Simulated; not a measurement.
## K2TaCuSe4: levels and charges under dearer methods

A database entry relaxed whole under r2SCAN at zero pressure (Fddd, No. 70):

```
K Ta Cu Se
1.0
     0.00000    6.82458   12.08941
     2.86405    0.00000   12.08941
     2.86405    6.82458    0.00000
K Ta Cu Se
4 2 2 8
Direct
  0.07006 0.07006 0.42994
  0.42994 0.42994 0.07006
  0.17994 0.17994 0.82006
  0.82006 0.82006 0.17994
  0.25000 0.25000 0.25000
  0.00000 0.00000 0.00000
  0.75000 0.75000 0.75000
  0.50000 0.50000 0.50000
  0.16567 0.44812 0.53906
  0.44812 0.16567 0.84715
  0.84715 0.53906 0.44812
  0.53906 0.84715 0.16567
  0.08433 0.80188 0.71094
  0.80188 0.08433 0.40285
  0.40285 0.71094 0.80188
  0.71094 0.40285 0.08433
```

Its volume is 29.54 Å³ an atom, +2.1 % against the entry's 28.92, a measured cell (1993, 293 K).

Single points on this cell with plane-wave PAW DFT (r2SCAN 500 eV, hybrids 420 eV; fermi-dirac occupations of width 0.020 eV; no moments): r2SCAN on a 4×4×4 Γ-centred mesh; r2SCAN with spin-orbit coupling on a 2×2×2 Γ-centred mesh; HSE06 on a 2×2×2 Γ-centred mesh; PBE0 on a 2×2×2 Γ-centred mesh.

What does each level give for gap and charges?

The runs give:

```
                          level               gap (eV), or kind  pressure (GPa)  Bader charge of K (e)  Bader charge of Ta (e)  Bader charge of Cu (e)  Bader charge of Se (e)
                         r2SCAN                            2.25             0.0                  +0.85                   +1.76                   +0.34                   -0.95
r2SCAN with spin-orbit coupling                            2.22             0.0                  +0.85                   +1.75                   +0.35                   -0.95
                          HSE06  its mesh misses the band edges             0.4                  +0.85                   +1.79                   +0.31                   -0.95
                           PBE0  its mesh misses the band edges             0.4                  +0.85                   +1.80                   +0.31                   -0.95
```

Under r2SCAN the gap is 2.25 eV, over mesh and band path. Spin-orbit coupling moves the r2SCAN gap by -0.03 eV. The charge on Ta goes from +1.76 to +1.79 e under HSE06.

Caveats: the relaxation kept the start's symmetry; hybrid pressures are good to a few tenths of a GPa; pressure is positive in compression.

Run times: 5 timed runs behind this (inputs of 16 atoms) took 1.9 to 12 min of wall time each (median 2.5 min), on 6 threads of Intel Xeon Platinum 8488C (Sapphire Rapids). Launch command: `dft run input.yaml --threads 6 --pin off --max-ram 14336MiB --backend cpu --events-out ev --progress --plain --runs-dir out`. The hosts were shared with other jobs. The program was a development build.
